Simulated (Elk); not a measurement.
TiSi and the effect of the volume of the cell

The structure is orthorhombic, space group Amm2 (No. 38). The conventional cell has a = 3.799 Å, b = 3.613 Å, c = 4.279 Å, α = 90.00°, β = 90.00°, γ = 90.00°. Ti (site symmetry mm2) is surrounded by 8 Si at 2.62 to 2.90 Å and 4 Ti at 2.80 Å. Si (site symmetry mm2) has 8 Ti at 2.62 to 2.90 Å and 4 Si at 2.80 Å as nearest neighbours.

The cell comes from a database or a generator and needn't be the stable form of this composition.

Kept alike: task band structure; functional PBEsol; k mesh 7 × 10 × 10; occupations fermi-dirac, width 0.05 eV; no spin polarisation. Program: Elk, all-electron APW+lo. The mesh is that of the run's cell of 2 atoms. No spin-orbit coupling.

| volume of cell, f (times the cell shown) | free energy over the lowest row (meV/atom) |
| --- | --- |
| 0.85 | 120.84 |
| 0.9 | 35.27 |
| 0.95 | 0.00 |
| 1 | 3.36 |
| 1.05 | 36.83 |
| 1.1 | 93.26 |

The cell shown is the unstrained one; x, y and z are its Cartesian axes; atoms keep their fractions. For a metal such a mesh leaves the last digits unconverged.

**Question.** What does the volume of the cell change here?

**Answer.** The free energy is lowest at 0.95, and 120.84 meV an atom higher at 0.85.

Time and hardware: 6 timed runs behind this (PBEsol band structure; inputs of 2 atoms) took 80 to 97 s of wall time each (median 89 s), on 2 threads of Arm Neoverse V1. Launch command: `OMP_NUM_THREADS=2 elk`. The hosts were shared, so the times are rough.
